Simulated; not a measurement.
**Property card for WN2**

Computed with DFT PBE+D3(BJ), scalar-relativistic, plane waves, PAW.

Plane waves to 420 eV, a k mesh through Γ of 12×12×12 on the computed 3-atom cell and Gaussian smearing (0.01 eV); no spin polarisation.

The structure is relaxed at this level of theory with its symmetry kept. Whether it is the stable form of this composition wasn't checked.

Symmetry: R-3m, No. 166, trigonal system. Conventional cell: a = 3.006 Å, b = 3.006 Å, c = 14.228 Å, α = 90.00°, β = 90.00°, γ = 120.00°. W (site symmetry -3m) is surrounded by 6 N at 2.02 Å. N (site symmetry 3m) is surrounded by 3 W at 2.02 Å.

- Volume per atom: 83.5 bohr³
- Kohn–Sham band gap: 0.08 eV
- Löwdin character of the top 1 eV of the valence band: N 2p 93 %
- Löwdin character of the lowest 1 eV of the conduction band: W 5d 65 %, N 2p 29 %
- Bader charges (e): W (1 in the cell) 2.51, N (2 in the cell) -1.25

Spin-orbit coupling is left out, which matters for the bands of heavy elements.

Run time: a run of the PBE+D3(BJ) single point behind this (3 atoms in its input) needed 47 s of wall time on one thread of Intel Xeon 6975P-C (Granite Rapids). The host was shared, and the program was a development build.
